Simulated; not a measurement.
## A series in volume scale on TiRu

All results are calculated. Periodic Kohn-Sham DFT of a crystal at fixed atoms, scaled to volume_scale times the given cell; pressure positive in compression, energy less spherical unpolarised free atoms, largest_vzz the field gradient of largest size among the nuclei.

The cell before it is scaled or strained (space group Pm-3m, No. 221):
```
TiRu
1.0
      3.0670     0.0000     0.0000
      0.0000     3.0670     0.0000
      0.0000     0.0000     3.0670
Ti Ru
1 1
Direct
  0.50000 0.50000 0.50000
  0.00000 0.00000 0.00000
```

Settings of every row: method all-electron LAPW; functional PBE; relativity scalar; k mesh 12x12x12; filling fermi-dirac; smearing width 0.05 eV; basis error target 0.5 meV/atom; nucleus gaussian.

Atom start moment: 0 on all atoms.

| row | volume scale | V (Å³/atom) | pressure (GPa) | energy less free atoms (eV/atom) |
| --- | --- | --- | --- | --- |
| 1 | 0.95 | 13.704 | 16.077 | -8.6842 |
| 2 | 0.975 | 14.064 | ? | ? |
| 3 | 1 | 14.425 | 3.094 | -8.7261 |
| 4 | 1.025 | 14.785 | -2.243 | -8.7269 |
| 5 | 1.05 | 15.146 | -6.925 | -8.7165 |

Question: what pressure and energy less free atoms should row 2 give?

Worked fit of pressure. Take u = (V_r/V)^(2/3) − 1 with V_r = 14.605 Å³ an atom, which is twice the finite (Eulerian) strain; such expansions in the strain, on which the Birch-Murnaghan equation of state is built, carry the rest volume and the bulk modulus. The shown rows have u = 0.04336, 0.0083, -0.00813, -0.02396. Least squares give pressure = 0.3383 + 324.462 × u + 888.43 × u² GPa; a straight line predicts inner rows, each left out in turn, worse (root mean square 0.61 against 0.0043 GPa). The rows lie off it by 0.000, 0.001, -0.002, 0.001. The pressure vanishes at u = -0.0010, or V = 14.63 Å³ an atom, and there the bulk modulus at fixed shape and fractions is B = −V dP/dV = (2/3)(1 + u) dP/du = 215 GPa. The withheld row has u = 0.02548, so the fit gives 0.3383 + 324.462 × (0.02548) + 888.43 × (0.02548)² = 9.182 GPa.

The calculation gave 9.168 GPa. The fit lies 0.014 GPa (0.061 % of the column's range) above it; its largest miss of a shown row is 0.002 GPa.

Worked fit of energy less free atoms. Take u = (V_r/V)^(2/3) − 1 with V_r = 14.605 Å³ an atom, which is twice the finite (Eulerian) strain; such expansions in the strain, on which the Birch-Murnaghan equation of state is built, carry the rest volume and the bulk modulus. The shown rows have u = 0.04336, 0.0083, -0.00813, -0.02396. Least squares give energy less free atoms = −8.72801 + 0.0498 × u + 22.15 × u² eV/atom; a straight line predicts inner rows, each left out in turn, worse (root mean square 0.015 against 9.4e-05 eV/atom). The rows lie off it by 0.0000, 0.0000, 0.0001, 0.0000. Its lowest point lies at u = -0.0011, or V = 14.63 Å³ an atom, and the curvature there gives the bulk modulus at fixed shape and fractions, B = (4/9)(1 + u)² E″(u)/V = 215 GPa. The withheld row has u = 0.02548, so the fit gives −8.72801 + 0.0498 × (0.02548) + 22.15 × (0.02548)² = -8.7124 eV/atom.

The calculation gave -8.7124 eV/atom. The fit meets it to the printed digit.

Timing: 5 timed runs behind this (inputs of 2 atoms) needed 25 to 43 s of wall time each (median 30 s), on one thread of Arm Neoverse V1. Launch command: `dft run input.yaml --threads 1 --pin off --max-ram 2048MiB --backend cpu --events-out ev --progress --plain --runs-dir out`. The hosts were shared, so the times are rough. The program was a development build.
